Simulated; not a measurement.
# Two runs on Ag2F

The cell comes from COD entry 1509798, which wasn't checked; take it as a given geometry.

First run: DFT, PBE, all-electron PAW with datasets made for the crystal, scalar-relativistic.

Command: `dft run input.yaml --threads 1 --pin off --max-ram 3072MiB --backend cpu --events-out ev --progress --plain --runs-dir out` The run took about 30 s on 1 thread of a shared machine.

```yaml
crystal:
  lattice:
    - [2.9773509313, 0.0, 0.0]
    - [-1.4886754657, 2.5784615425, 0.0]
    - [0.0, 0.0, 5.688]
  atoms:
    - { symbol: Ag, position: [0.6666666667, 0.3333333333, 0.3049] }
    - { symbol: Ag, position: [0.3333333333, 0.6666666667, 0.6951] }
    - { symbol: F, position: [0.0, 0.0, 0.0] }
kpoints:
  mp_grid: { grid: [12, 12, 6] }
  band_path:
    path:
      - [0.0, 0.0, 0.0]
      - [0.5, 0.0, 0.0]
      - [0.3333333333, 0.3333333333, 0.0]
      - [0.0, 0.0, 0.0]
      - [0.0, 0.0, 0.5]
      - [0.5, 0.0, 0.5]
      - [0.3333333333, 0.3333333333, 0.5]
      - [0.0, 0.0, 0.5]
      - [0.5, 0.0, 0.5]
    npoints: 8
scf:
  occupations: { method: fermi_dirac, width: 0.03 }
hamiltonian:
  xc: pbe
  pseudopotentials: { kind: all_electron, datasets: crystal }
output:
  forces: true
  stress: true
  eigenvalues: true
  efg: { contact_densities: true }
```

Result: converged; pressure 6.20 GPa; largest force 0.259 eV/Å; 11 SCF iterations.

The input is then changed:

```diff
@@ -9,5 +9,5 @@
     - { symbol: F, position: [0.0, 0.0, 0.0] }
 kpoints:
-  mp_grid: { grid: [12, 12, 6] }
+  mp_grid: { grid: [18, 18, 9] }
   band_path:
     path:
@@ -27,4 +27,5 @@
   xc: pbe
   pseudopotentials: { kind: all_electron, datasets: crystal }
+  dispersion: d3bjatm
 output:
   forces: true
```

Q: Predict the outcome of the changed run.

A: It converged; pressure 2.83 GPa; largest force 0.238 eV/Å; 11 SCF iterations.

The results part of its log:

```
SCF 1 converged in 11 iterations: F = -292031.650789 eV  dr2 = 2.23e-8
  Residual-converged pass: ⟨swp⟩=3.0  Hψ=12116  notcnv=0  max |occ|·‖R‖ = 6.3e-6 eV (tolerance 6.5e-6 eV)  dr2=2.29e-8  dr2_onsite=1.14e-8  max |Δocc| = 4.8e-10
  greatest PAW one-centre occupation: 0.964 electrons in one spin orbital (limit 2), on the F atom at site 2 (counted from 0), in its partial waves of l = 0
NSCF: frozen V_eff on 65 k-points
SCF converged after 11 iterations
Free energy (F): -292031.650789 eV
Harris-Foulkes:  -292031.650789 eV  (|F-HF|=5.82e-11)
Internal energy: -292031.649240 eV  (E = F + TS)
E sigma→0 (E₀):  -292031.650015 eV
Entropy (-TS):   -0.001549 eV (-0.516 meV/atom)
Past the cutoff: the bands carry plane waves up to 1.75 times it, of which those up to 1.5 times it add -0.000190 eV an atom, each by itself; the spheres take 0.000224 eV an atom off the energy for waves past 1.75 times it
By the cutoff:   a pressure is off by up to 0.008 GPa (1.2 times the spheres' own share and the shells' term, over an atom's volume, and 0.004 GPa: a bound that held against runs at twice the plane waves)
Past the cutoffs: a stress includes 0.0042 GPa for waves and charges beyond them, in addition to the slope of what the spheres take
In the spheres:  the bands' charges fall short by 4.3e-7 e at most (sound up to 1e-3), those of shells solved beside the bands by 2.6e-7 e (sound up to 5e-4)
Fermi energy:    15.225379 eV
--- Per-component energies (eV) ---
  The terms above E_closure are by the made datasets' own strengths, without shells solved beside the bands.
--- Forces (eV/Å), atoms counted from 1 ---
  atom   1  Ag    -0.00000000     0.00000000     0.23800556
  atom   2  Ag     0.00000000    -0.00000000    -0.23800556
  atom   3  F     -0.00000000    -0.00000000     0.00000000
  max |Σ_I F_I| component: 5.55e-17 eV/Å
--- Stress (GPa, compression-positive) ---
        2.152217      -0.000000      -0.000000
       -0.000000       2.152217       0.000000
       -0.000000       0.000000       4.186268
  P = ⅓ Tr σ = 2.8302 GPa (28.302 kbar)
  It holds what live shells' own plane waves past their cutoff add
--- PAW observables at the nuclei: V_zz in 10²¹ V/m², potentials from the cell's mean, atoms counted from 1 ---
  atom   1  Ag V_zz =    -3.791390   η = 0.0000   by run symmetry: allowed
            electrostatic potential = -7480.227890 V   contact ρ = 948387.487142 e/Å³
  atom   2  Ag V_zz =    -3.791390   η = 0.0000   by run symmetry: allowed
            electrostatic potential = -7480.227890 V   contact ρ = 948387.487142 e/Å³
  atom   3  F  V_zz =    +6.012774   η = 0.0000   by run symmetry: allowed
            electrostatic potential = -745.732919 V   contact ρ = 3130.985474 e/Å³
--- Band table (eV; the first three rows and the last of 293) ---
  k-point 0: bands = ["-8.0708", "8.5148", "9.4137", "10.6096", "10.6096", "10.7158", "11.1315", "11.1315", "11.3095", "11.5244", "11.5244", "11.9508", "11.9508", "13.1570", "13.1570", "18.6499", "18.8124"]
  k-point 1: bands = ["-8.0705", "8.4022", "9.5142", "10.5802", "10.5802", "10.7878", "11.1186", "11.1186", "11.3239", "11.5937", "11.5937", "11.9606", "11.9606", "13.1174", "13.1174", "17.6300", "19.9041"]
  k-point 2: bands = ["-8.0696", "8.1938", "9.6706", "10.5151", "10.5151", "10.9996", "11.0962", "11.0962", "11.3711", "11.7495", "11.7495", "11.9993", "11.9993", "13.0031", "13.0031", "16.6457", "21.1080"]
  k-point 292: bands = ["-7.7266", "9.0017", "9.2376", "9.2376", "10.3797", "10.8418", "10.8418", "11.7465", "12.0721", "12.0721", "12.3618", "12.5677", "12.5677", "12.9832", "19.4362", "19.4362", "20.8370"]
```
